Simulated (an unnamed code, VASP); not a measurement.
# One calculation of GaP, two programs

INCAR

```
PREC     = Accurate       # precision mode
ENCUT    = 600            # plane-wave cutoff, eV
EDIFF    = 1E-6           # SCF threshold, eV
ISMEAR   = 0              # smearing method
SIGMA    = 0.02           # smearing width, eV
LREAL    = F              # projectors in reciprocal space
LASPH    = T              # aspherical terms in the spheres
NELM     = 100            # most SCF steps
ALGO     = Normal         # electronic algorithm
ISIF     = 3              # what is computed and relaxed
LWAVE    = F              # write WAVECAR
LCHARG   = F              # write CHGCAR
GGA      = PE             # functional
IBRION   = 2              # ionic algorithm
NSW      = 100            # ionic steps
EDIFFG   = -0.005         # ionic threshold
```

Contents of KPOINTS:

```
Automatic mesh
0
Gamma
  9 9 4
```

The input POSCAR:

```
GaP
1.0
    3.8417188846      0.0000000000      0.0000000000
   -1.9208594423      3.3270261483      0.0000000000
    0.0000000000      0.0000000000      6.3329327300
Ga P
2 2
Direct
    0.6666666700      0.3333333300      0.5000544900
    0.3333333300      0.6666666700      0.0000544900
    0.6666666700      0.3333333300      0.8739455100
    0.3333333300      0.6666666700      0.3739455100
```

Input for the unnamed code:

```yaml
crystal:
  lattice:
    - [3.8417188846, 0.0, 0.0]
    - [-1.9208594423, 3.3270261483, 0.0]
    - [0.0, 0.0, 6.33293273]
  atoms:
    - { symbol: Ga, position: [0.66666667, 0.33333333, 0.50005449] }
    - { symbol: Ga, position: [0.33333333, 0.66666667, 5.449e-05] }
    - { symbol: P, position: [0.66666667, 0.33333333, 0.87394551] }
    - { symbol: P, position: [0.33333333, 0.66666667, 0.37394551] }
basis:
  ecutwfc: 420
kpoints:
  mp_grid: { grid: [9, 9, 4] }
hamiltonian:
  xc: pbe
scf:
  occupations: { method: gaussian, width: 0.02 }
output:
  forces: true
  stress: true
  eigenvalues: true
relax:
  adjacent_minimum: "off"
  f_tol: 0.005
  max_steps: 80
  cell: { stress_tol: 0.05 }
```

Measurements of this composition are mostly on another form, of space group No. 216.

Alike in both runs: task relaxation of cell and atoms; functional PBE; k mesh 9 × 9 × 4; occupations gaussian, width 0.02 eV; no spin polarisation.

|  | VASP | unnamed code |
| --- | --- | --- |
| version | VASP 6.6.1 | unnamed code |
| potentials or method | VASP PAW PBE potentials, release 64 (Ga_d, P) | scalar-relativistic, plane waves, PAW |
| plane-wave cutoff (eV) | 600 | 420 |
| valence electrons in the cell | 36 | 36 |

VASP gave:

- gap on the k mesh at the Fermi level, each at its own relaxed structure (eV): 1.29
- relaxed volume (Å³/atom): 20.85
- relaxed cell length with the largest relative difference (Å): 6.395
- energy change over the relaxation (meV/atom): -5

Q: Estimate the unnamed code's values.

A: gap on the k mesh at the Fermi level, each at its own relaxed structure (eV): 1.29; relaxed volume (Å³/atom): 20.85; relaxed cell length with the largest relative difference (Å): 6.394; energy change over the relaxation (meV/atom): -5.

Caveats: an odd mesh through Γ misses points on the zone boundary, where band edges often lie.
